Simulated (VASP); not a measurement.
The system is Si.

```
CELL_PARAMETERS angstrom
0.00000 2.72185 2.72185
2.72185 0.00000 2.72185
2.72185 2.72185 0.00000
ATOMIC_POSITIONS crystal
Si 0.50000 0.50000 0.50000
Si 0.75000 0.75000 0.75000
```

- Program: VASP 6.6.1
- Task: relaxation of cell and atoms
- Functional: revPBE
- Potentials or basis: VASP PAW PBE potentials, release 64 (Si)
- Cutoff: 600 eV
- k mesh: 8 × 8 × 8
- Occupations: fermi-dirac, width 0.05 eV
- Spin: no spin polarisation

At the start: pressure 2.3 GPa; volume 20.16 Å³/atom.

Task: Where does the relaxation end?

Result: Over 3 steps the energy falls by 3.7 meV/atom and the volume is 20.68 Å³/atom (+2.6 %); space group Fd-3m (No. 227, to 0.05 Å).

Step by step:
```csv
step,energy change (eV),largest force (eV/Å),pressure (GPa),volume (Å³)
1,0.0000,0.0000,2.33,40.33
2,-0.0043,0.0000,-1.39,42.06
3,-0.0073,0.0000,0.01,41.37
```

Final structure:
```
CELL_PARAMETERS angstrom
0.00000 2.74498 2.74498
2.74498 0.00000 2.74498
2.74498 2.74498 0.00000
ATOMIC_POSITIONS crystal
Si 0.50000 0.50000 0.50000
Si 0.75000 0.75000 0.75000
```

Caveat: the PAW data sets were made with another functional, which shifts forces and pressure a little.

Time and hardware: the revPBE cell relaxation behind this (2 atoms in its input) needed 28 s (wall time) on one MPI rank of Intel Xeon Platinum 8488C (Sapphire Rapids). Launch command: `mpirun -np 1 vasp_std > vasp.out`. The host was shared with other jobs.
